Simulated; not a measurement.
# Strain and field gradients in Ta2C

Cell: a structure deposited in the COD whose atoms were relaxed with PBE, the cell held.

```yaml
crystal:
  lattice:
    - [3.10590, 0.00000, 0.00000]
    - [-1.55295, 2.68979, 0.00000]
    - [0.00000, 0.00000, 4.94640]
  atoms:
    - { symbol: Ta, position: [0.33333, 0.66667, 0.25352] }
    - { symbol: Ta, position: [0.66667, 0.33333, 0.74648] }
    - { symbol: C, position: [0.00000, 0.00000, 0.00000] }
```

Atom numbers follow the list; atoms alike are taken as one site, whose name carries the number of the first.

All values are calculated (DFT, PBE, plane waves and PAW, scalar-relativistic, 420 eV cutoff, Γ-centred 17×17×10 k-points, Fermi–Dirac smearing 0.05 eV), not measured.

The cell is stretched along z (the third Cartesian axis of the run's cell), x and y held, and the ions relax again each time.

| strain along z (%) | Ta: V along z (10²¹ V/m²) | C: V along z (10²¹ V/m²) |
| --- | --- | --- |
| -3 | ? | ? |
| -2 | -11.14 | -0.10 |
| -1 | -9.77 | -0.05 |
| 0 | -8.42 | 0.00 |
| +1 | -7.08 | 0.05 |
| +2 | -5.74 | 0.10 |
| +3 | -4.39 | 0.15 |

Problem. Estimate the row at -3 % from the others.

Solution. Ta: -12.53; C: -0.14. Worked for Ta: a straight line through the other 6 rows has a slope of 1.349 × 10²¹ V/m² per per cent of strain and gives -12.48 at -3 %, against -12.53 from the run, so the response is nearly linear here. For Ta-181 that is 103 MHz of C_Q per per cent. Worked for C: a straight line through the other 6 rows has a slope of 0.049 × 10²¹ V/m² per per cent of strain and gives -0.15 at -3 %, against -0.14 from the run, so the response is nearly linear here.

With no gap above 0.1 eV, as in a metal, the gradients converge slowly in k; expect changes of a tenth or more on a denser mesh. Without spin–orbit coupling the gradients at and beside Ta can be off by some per cent, at some sites by more. With these PAW files V_zz is typically within 2 to 3 % of all-electron values, but misses above 10 % occur on Ta.

Time and hardware: 7 timed runs behind this (inputs of 3 atoms) took 31 to 46 s of wall time each (median 38 s), on one thread of Intel Xeon Platinum 8259CL (Skylake/Cascade Lake). Launch command: `dft run input.yaml --threads 1 --pin off --max-ram 3072MiB --backend cpu --events-out ev --progress --plain --runs-dir out`. The hosts were shared, and the program was a development build.
